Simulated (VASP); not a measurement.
DyZn under changes of volume

One of the cells (23.016 Å³/atom); the others are scaled copies at fixed shape and fractional positions:

```
Dy Zn
1.0
     3.59163    0.00000    0.00000
     0.00000    3.59163    0.00000
     0.00000    0.00000    3.56848
Dy Zn
1 1
Direct
  0.00000 0.00000 0.00000
  0.50000 0.50000 0.50000
```

* Program: VASP 6.6.1
* Functional: PBE
* Potentials or basis: VASP PAW PBE potentials, release 64 (Dy, Zn)
* Cutoff: 520 eV
* k mesh: 8 × 8 × 8
* Occupations: fermi-dirac, width 0.05 eV
* Spin: collinear spin, ferromagnetic start
* Starting moments: [5.0, 0.0] μB

| volume (Å³/atom) | energy over the lowest point (meV/atom) | pressure (GPa) | moment (μB per cell) |
| --- | --- | --- | --- |
| 21.662 | 31.26 | 5.1 | 4.63 |
| 22.114 | 18.54 | 3.8 | 4.62 |
| 23.016 | 3.27 | 1.6 | 4.61 |
| 23.468 | ? | ? | ? |
| 23.919 | 0.00 | -0.3 | 4.60 |

**Question.** What does the run at 23.468 Å³/atom give?

**Answer.** Energy over the lowest point 0.38 meV/atom; pressure 0.6 GPa; moment 4.60 μB per cell.

Worked out: A Birch-Murnaghan fit of order 2 (a polynomial in V^(-2/3)) to the other rows has its minimum at 23.75 Å³/atom with B0 = V·E''(V) = 47 GPa at fixed shape and positions, which overstates the stiffness. It gives 0.30 meV/atom at 23.468 Å³/atom, against the run's 0.38, and -dE/dV = 0.6 GPa, against 0.6. A straight line through the other rows of the moment, of slope -0.0128 μB per Å³/atom, gives 4.60 μB, against the run's 4.60.

Energies are extrapolated to zero smearing.

Caveats: the magnetic or orbital state may not be the lowest; without U or exact exchange the f levels are misplaced, which can close gaps and shift moments and volumes.

Run times: 5 timed runs behind this (PBE equation of state; inputs of 2 atoms) needed 4.9 to 6.3 min of wall time each (median 5 min), on one MPI rank of Intel Xeon 6975P-C (Granite Rapids). Launch command: `mpirun -np 1 vasp_std > vasp.out`. The hosts were shared with other jobs.
